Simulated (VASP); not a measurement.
## Mg₂Ge in VASP 6.6.1, single-point calculation

INCAR

```
LWAVE = .FALSE.
EDIFF = 1E-7
LASPH = .TRUE.
SIGMA = 0.3
GGA = PE
IBRION = -1
PREC = Accurate
LCHARG = .FALSE.
NBANDS = 33
ENCUT = 520
LREAL = .FALSE.
ISMEAR = 1
NELM = 52
ISIF = 2
NSW = 0
```

KPOINTS

```
KPOINTS created by Atomic Simulation Environment
0
Gamma
8 8 8
0 0 0
```

POSCAR

```
Mg Ge
 1.0000000000000000
     0.0000000000000000    3.1191252123000002    3.1191252123000002
     3.1191252123000002    0.0000000000000000    3.1191252123000002
     3.1191252123000002    3.1191252123000002    0.0000000000000000
 Mg  Ge
   2   1
Cartesian
  4.6786878184500003  4.6786878184500003  4.6786878184500003
  1.5595626061500001  1.5595626061500001  1.5595626061500001
  0.0000000000000000  0.0000000000000000  0.0000000000000000
```

The recommended PBE PAW datasets give the neutral cell 18 valence electrons.

Command

```
mpirun -np 1 vasp_std
```

OSZICAR

```
N       E                     dE             d eps       ncg     rms          rms(c)
DAV:   1     0.134077584509E+03    0.13408E+03   -0.67756E+03  2609   0.953E+02
DAV:   2     0.113789357039E+02   -0.12270E+03   -0.11146E+03  2034   0.384E+02
DAV:   3    -0.809344425084E+01   -0.19472E+02   -0.19249E+02  2316   0.560E+01
DAV:   4    -0.874730889429E+01   -0.65386E+00   -0.65342E+00  2243   0.106E+01
DAV:   5    -0.875674812158E+01   -0.94392E-02   -0.94383E-02  2265   0.144E+00    0.338E+00
DAV:   6    -0.836485512235E+01    0.39189E+00   -0.14924E-01  2797   0.170E+00    0.182E+00
DAV:   7    -0.827766066277E+01    0.87194E-01   -0.10643E-01  2108   0.151E+00    0.497E-01
DAV:   8    -0.827881932876E+01   -0.11587E-02   -0.15767E-02  2799   0.835E-01    0.174E-01
DAV:   9    -0.827900182501E+01   -0.18250E-03   -0.38088E-04  2181   0.122E-01    0.414E-02
DAV:  10    -0.827897653369E+01    0.25291E-04   -0.94550E-05  2764   0.935E-02    0.978E-03
DAV:  11    -0.827898176276E+01   -0.52291E-05   -0.82619E-06  2182   0.190E-02    0.470E-03
DAV:  12    -0.827898221560E+01   -0.45284E-06   -0.89399E-07  2582   0.559E-03    0.102E-03
DAV:  13    -0.827898220146E+01    0.14143E-07   -0.12358E-07  2162   0.146E-03
   1 F= -.82789822E+01 E0= -.82802350E+01  d E =0.375843E-02
```

From OUTCAR

```
k-points           NKPTS =     29   k-points in BZ     NKDIM =     29   number of bands    NBANDS=     33

   NELECT =      18.0000    total number of electrons

   dimension x,y,z NGX =    36 NGY =   36 NGZ =   36
   dimension x,y,z NGXF=    72 NGYF=   72 NGZF=   72

  energy-cutoff  :      520.00
  volume of cell :       60.69
      direct lattice vectors                 reciprocal lattice vectors
     0.000000000  3.119125212  3.119125212    -0.160301356  0.160301356  0.160301356
     3.119125212  0.000000000  3.119125212     0.160301356 -0.160301356  0.160301356
     3.119125212  3.119125212  0.000000000     0.160301356  0.160301356 -0.160301356

 k-points in reciprocal lattice and weights: KPOINTS created by Atomic Simulation Env
   0.00000000  0.00000000  0.00000000       0.002
   0.12500000  0.00000000  0.00000000       0.016
   0.25000000  0.00000000  0.00000000       0.016
   0.37500000  0.00000000  0.00000000       0.016
   0.50000000  0.00000000  0.00000000       0.008
   0.12500000  0.12500000  0.00000000       0.012
   0.25000000  0.12500000  0.00000000       0.047
   0.37500000  0.12500000  0.00000000       0.047
   ...

 E-fermi :   4.0482

 k-point     1 :       0.0000    0.0000    0.0000
  band No.  band energies     occupation
      1     -19.7119      2.00000
      2     -19.7119      2.00000
      3     -19.7119      2.00000
      4     -19.6904      2.00000
      5     -19.6904      2.00000
      6      -6.0969      2.00000
      7       3.9555      1.49614
      8       3.9555      1.49612
      9       3.9555      1.49612
     10       5.3957     -0.00000
     11       6.9308     -0.00000
     12       6.9308     -0.00000
     13       6.9308     -0.00000
     14      10.1962      0.00000
     15      10.1962      0.00000
     16      10.7740      0.00000
     17      11.3209      0.00000
     18      11.3209      0.00000
     19      11.3209      0.00000
     20      15.4070      0.00000
     21      22.8567      0.00000
     22      22.8567      0.00000
     23      22.8567      0.00000
     24      24.1831      0.00000
     25      24.1831      0.00000
     26      24.1831      0.00000
     27      25.0351      0.00000
     28      25.0351      0.00000
     29      25.5677      0.00000
     30      25.5677      0.00000
     31      25.5677      0.00000
     32      30.5150      0.00000
     33      30.5150      0.00000

 ...

  Total        1.8885756      1.8885756      1.8885756     -0.0000000     -0.0000000      0.0000000
  in kB       49.8558978     49.8558978     49.8558978     -0.0000000     -0.0000000      0.0000000
  external PRESSURE =      49.8558978 kB  Pullay stress =       0.0000000 kB

 POSITION                                       TOTAL-FORCE (eV/Angst)
 -----------------------------------------------------------------------------------
      4.67869      4.67869      4.67869         0.000000      0.000000      0.000000
      1.55956      1.55956      1.55956        -0.000000     -0.000000     -0.000000
      0.00000      0.00000      0.00000         0.000000      0.000000      0.000000
 -----------------------------------------------------------------------------------
    total drift:                               -0.000000      0.000000      0.000000

  FREE ENERGIE OF THE ION-ELECTRON SYSTEM (eV)
  ---------------------------------------------------
  free  energy   TOTEN  =        -8.2789822015 eV

  energy  without entropy=       -8.2827406345  energy(sigma->0) =       -8.28023501
```

It converged. Results: gap between bands v and c on the k mesh 0.08 eV; least direct gap on the k mesh 1.44 eV; pressure 5.0 GPa. Band v is the last that the valence electrons fill when counted band by band, and c is the next.

On sound settings PBE gives a gap of 0.08 eV on its mesh and a pressure of 5.0 GPa for the intended cell.

The run took about 70 s on one core of a shared host (Intel Xeon Platinum 8488C) and held 0.21 GiB at most.
